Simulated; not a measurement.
CrSBr:

```xyz
6
Lattice="3.5405 0.0000 0.0000 0.0000 4.7555 0.0000 0.0000 0.0000 8.3940" Properties=species:S:1:pos:R:3 pbc="T T T"
Br    1.7702    2.3777    2.8040
Br    0.0000    0.0000    5.5901
Cr    0.0000    2.3777    1.0178
Cr    1.7702    0.0000    7.3762
S     0.0000    0.0000    0.5918
S     1.7702    2.3777    7.8023
```

The cell is a database's computed one.

Alike in all runs: program unnamed; functional PBEsol; potentials or basis built-in PAW; cutoff 420 eV (not typed: the program's choice for these potentials); k mesh 8 × 6 × 3; occupations fermi-dirac, width 0.05 eV.

The same cell was started in several ways:

```tsv
start	free energy over the lowest (meV/atom)	net moment (μB)	site or absolute moments (μB)	gap
no spin polarisation	441.1	-	-	none (metal or under the smearing width)
collinear spin, ferromagnetic start of up to 3 μB	0.0	6.00	Br +0.01; Cr +2.71; S -0.10	0.30 eV
collinear spin, random start of up to 2.89 μB	20.2	0.00	Br +0.00, -0.00; Cr +2.63, -2.63; S +0.02, -0.02	0.51 eV
collinear spin, antiferromagnetic start of up to 3 μB	20.2	0.00	Br +0.00, -0.00; Cr +2.63, -2.63; S +0.02, -0.02	0.51 eV
collinear spin, ferromagnetic start of up to 4.5 μB	0.0	6.00	Br +0.01; Cr +2.71; S -0.10	0.30 eV
collinear spin, ferrimagnetic start of up to 3 μB	20.2	0.00	Br +0.00, -0.00; Cr +2.63, -2.63; S +0.02, -0.02	0.51 eV
```

The spin-polarised runs without a constraint all converged, yet they end up to 20 meV/atom apart: a converged run can sit in a state that isn't the lowest. Allowing spin polarisation gains 441 meV/atom. A still lower state may exist.

Caveats: odd divisions of the mesh miss points on the zone boundary, where band edges often lie, so the gap on the mesh can be too wide (some runs); the magnetic or orbital state may not be the lowest (some runs); semilocal functionals often make such compounds metallic where correlation or magnetic order opens a gap, which also shifts bond lengths (some runs).

Cost: 6 timed runs behind this (PBEsol single point; inputs of 6 atoms) took 5.7 to 35 s of wall time each (median 25 s), on 2 threads of Arm Neoverse V2. Launch command: `dft run input.yaml --threads 2 --pin off --max-ram 5632MiB --backend cpu --events-out ev --progress --plain --runs-dir out`. The hosts were shared with other jobs. The program was a development build.
